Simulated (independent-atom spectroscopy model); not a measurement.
# BaMn₂As₂: calculated X-ray and electron spectroscopy data

Density 5.421 g/cm³ (from a DFT-relaxed cell); formula mass 397 g/mol; mass fractions Ba 34.6 %, Mn 27.7 %, As 37.7 %.

**X-ray fluorescence.** Calculated with the Sherman equation for a thick sample under monochromatic light: primary fluorescence only, ideal detector. Only a fixed set of main lines is modelled (Kα, Kβ; from Sc Lℓ, Lη, Lα, Lβ1-4,6,15, Lγ1-3; from Gd Mα and Mβ, which are rough), and Siegbahn partners within 80 eV are merged at their weighted mean. Lines under 1 keV or 0.3 % are left out.

Conditions: 22.163 keV photons, incidence 30°, take-off 60° from the surface.

```
energy (keV)  assignment  relative intensity  depth (μm)
       4.465    Ba Lα1,2                 1.9         4.7
       4.827      Ba Lβ1                 1.3         5.6
       4.897    Ba Lβ3,4                0.95         5.8
       5.157   Ba Lβ2,15                0.41         6.5
       5.895    Mn Kα1,2                 8.8         4.6
       6.490    Mn Kβ1,3                 1.3         5.2
      10.532    As Kα1,2               100.0          11
      11.724    As Kβ1,3                17.8          13
      11.864      As Kβ2                0.67          13
```

The depth is the 1/e sampling depth of each line in this geometry.

**Electron mean free paths.** Computed with TPP-2M (inelastic) and free-atom Dirac partial waves (elastic, transport); the effective attenuation length for overlayers is L = λ(1 − 0.738 ω) with albedo ω = λ/(λ + λ_tr). The TPP-2M gap parameter is set to 0, which shortens the paths if the solid is an insulator. Both formulas are extrapolated above 2 keV.

TPP-2M valence count per formula unit: 26; free-electron plasmon energy 17.2 eV.

```tsv
energy (eV)	inelastic λ (nm)	elastic (nm)	transport (nm)	albedo	attenuation length (nm)
100	0.519	0.368	1.13	0.315	0.398
207	0.724	0.487	1.43	0.336	0.544
275	0.857	0.552	1.72	0.333	0.646
500	1.27	0.736	2.87	0.307	0.985
1000	2.12	1.06	6.27	0.253	1.72
1400	2.75	1.29	9.63	0.222	2.30
5000	7.70	2.79	58.1	0.117	7.03
10000	13.8	4.46	169	0.075	13.0
```

**Photoelectron survey.** Simulated survey. Each area is atoms × Dirac-Hartree-Slater cross section × dipole angular factor (unpolarised light) × TPP-2M mean free path, with flat transmission and tabulated elemental binding energies, so there are no chemical shifts. The TPP-2M gap parameter is set to 0, which shortens the paths if the solid is an insulator. At this photon energy non-dipole terms are ignored and TPP-2M is extrapolated. Listed are full shells bound by more than 14 eV, with kinetic energy above 150 eV and area above 1 % of the strongest (a doublet is listed only if both partners pass the cuts on binding and kinetic energy, and then whole if its stronger partner passes 1 %); Auger lines and the 2s levels of N, O and F are left out, and shallow levels are bands in real solids.

Conditions: photon energy 9251.7 eV, 54.7° between source and analyser.

```
binding energy (eV)  assignment  relative intensity
               47.2       Mn 3p                 1.4
               82.3       Mn 3s                 2.8
               89.9    Ba 4d5/2                 1.6
               92.6    Ba 4d3/2                 1.2
              141.2    As 3p3/2                 4.2
              146.2    As 3p1/2                 2.3
              178.6    Ba 4p3/2                 5.7
              192.0    Ba 4p1/2                 3.3
              204.7       As 3s                 7.3
              253.5       Ba 4s                 4.4
              638.7    Mn 2p3/2                 6.7
              649.9    Mn 2p1/2                 3.6
              769.1       Mn 2s                18.5
              780.5    Ba 3d5/2                 8.0
              795.7    Ba 3d3/2                 5.9
             1063.0    Ba 3p3/2                25.5
             1137.0    Ba 3p1/2                14.8
             1293.0       Ba 3s                17.4
             1323.6    As 2p3/2                27.3
             1359.1    As 2p1/2                15.1
             1527.0       As 2s                41.4
             5247.0    Ba 2p3/2                88.2
             5624.0    Ba 2p1/2                48.3
             5989.0       Ba 2s                37.9
             6539.0       Mn 1s               100.0
```
